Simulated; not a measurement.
# Compressing BaMg2Sb2: a fit and a missing row

BaMg2Sb2, P-3m1, a = 4.708 Å, c = 7.964 Å. The structure is a COD entry; whether it is the stable form wasn't checked. The program: LDA, PAW, 420 eV, Γ-centred 6×6×4 mesh on 5 atoms, Gaussian smearing 0.02 eV; no spin polarisation. Shape and atoms are relaxed at each volume; pressure is positive in compression.

| V (Å³/atom) | P (GPa) |
| --- | --- |
| 28.738 | 3.00 |
| 29.655 | ? |
| 30.572 | -0.01 |
| 31.489 | -1.19 |
| 32.407 | -2.20 |

**Question.** Take V0 = 30.572 Å³/atom, count pressures from its P0 = -0.01 GPa, fit the third-order Birch–Murnaghan form to the other rows, and predict the missing pressure.

**Answer.** With the Eulerian strain f = ½[(V0/V)^(2/3) − 1] and y = (P − P0)/[3f(1 + 2f)^(5/2)], the form is the line y = B0 + 1.5 B0 (B0′ − 4) f. Rows (f, y): 0.02105, 43.0; -0.00975, 42.4; -0.01906, 42.2. Means f = -0.002587, y = 42.533; Σ(Δf)² = 0.0008814, ΣΔfΔy = 0.01748; the slope is their ratio. y = 42.58 + 19.83 f GPa, so B0 = 42.6 GPa and B0′ = 4 + 2 × (19.83)/(3 × 42.58) = 4.31. At V = 29.655, f = 0.01026, y = 42.78 and P = 1.38 GPa. The run gave 1.37 GPa, so the fit is 0.01 GPa too high, a small miss on the scale of the series.

Wall-clock times with 5 atoms in the input, where recorded: LDA fixed-volume relaxation (4 runs), 26 to 32 s each; LDA cell relaxation, 43 s. They ran on one thread of Arm Neoverse V2. The times give a sense of scale, and aren't a controlled comparison. The hosts were shared with other jobs. The program was a development build.
